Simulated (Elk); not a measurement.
# KCl (Fm-3m): loss function against momentum transfer

```yaml
crystal:
  lattice:
    - [0.00000, 3.14647, 3.14647]
    - [3.14647, 0.00000, 3.14647]
    - [3.14647, 3.14647, 0.00000]
  atoms:
    - { symbol: K, position: [0.00000, 0.00000, 0.00000] }
    - { symbol: Cl, position: [0.50000, 0.50000, 0.50000] }
```

Unless marked otherwise, the numbers come from LDA, all-electron APW+lo in Elk 11.2.3 with local patches, scalar-relativistic. k mesh 6×6×6, line width of 0.190 eV, RKmax 7.5. Cell and positions are as listed in the database, not relaxed.

Random-phase approximation with local fields up to 1.8 bohr⁻¹ and an energy cutoff (emaxrf) of 41 eV, q along [110], window to 30 eV, curves smoothed by a further Gaussian of 0.3 eV.

Q: Where does the highest loss peak inside the window lie at each momentum transfer?

A: 

| q (Å⁻¹) | peak (eV) | height |
| --- | --- | --- |
| 0.471 | 27.73 | 1.20 |
| 0.941 | 27.59 | 1.12 |
| 1.412 | 27.50 | 0.96 |

The highest peak can change from one feature to another as q grows.

Q: Tabulate −Im 1/ε(q, E).

A: 

```csv
E (eV),q = 0.47,q = 0.94,q = 1.41
0.8,0.001,0.001,0.000
1.4,0.001,0.001,0.001
2.0,0.002,0.002,0.001
2.6,0.003,0.002,0.001
3.2,0.004,0.003,0.002
3.8,0.005,0.004,0.002
4.4,0.008,0.005,0.003
5.0,0.017,0.009,0.006
5.6,0.045,0.020,0.012
6.2,0.066,0.040,0.020
6.8,0.105,0.071,0.044
7.4,0.152,0.125,0.077
8.0,0.259,0.205,0.117
8.6,0.331,0.268,0.151
9.2,0.238,0.207,0.136
9.8,0.192,0.164,0.124
10.4,0.255,0.224,0.185
11.0,0.378,0.315,0.220
11.6,0.559,0.357,0.187
12.2,0.663,0.363,0.160
12.8,0.613,0.355,0.170
13.4,0.622,0.411,0.202
14.0,0.581,0.396,0.247
14.6,0.276,0.217,0.145
15.2,0.205,0.188,0.117
15.8,0.245,0.248,0.160
16.4,0.306,0.310,0.220
17.0,0.397,0.402,0.278
17.6,0.516,0.480,0.294
18.2,0.553,0.412,0.238
18.8,0.479,0.380,0.255
19.4,0.449,0.383,0.282
20.0,0.468,0.426,0.334
20.6,0.631,0.556,0.389
21.2,0.703,0.564,0.377
21.8,0.600,0.505,0.348
22.4,0.543,0.492,0.357
23.0,0.578,0.526,0.402
23.6,0.586,0.558,0.458
24.2,0.676,0.665,0.540
24.8,0.815,0.773,0.583
25.4,0.606,0.557,0.492
26.0,0.507,0.502,0.504
26.6,0.698,0.741,0.711
27.2,0.962,1.009,0.915
27.8,1.204,1.076,0.901
28.4,0.791,0.726,0.645
29.0,0.597,0.594,0.552
29.6,0.477,0.493,0.478
```

Limits of these numbers: semilocal gaps are low, and what follows the gap (onsets, screening, light masses) shifts with it; this read-out of Elk was held against a second program or published values on a few crystals only; spectra summed at the mesh points alone; local fields cut at few waves; the k mesh is coarse, so small wiggles aren't features, and a higher peak can lie above the window.

Time and hardware: 3 timed runs behind this (inputs of 2 atoms) took 2 min of wall time each, on one thread of Arm Neoverse V2. Launch command: `OMP_NUM_THREADS=1 elk`. The hosts were shared, so the times are rough.
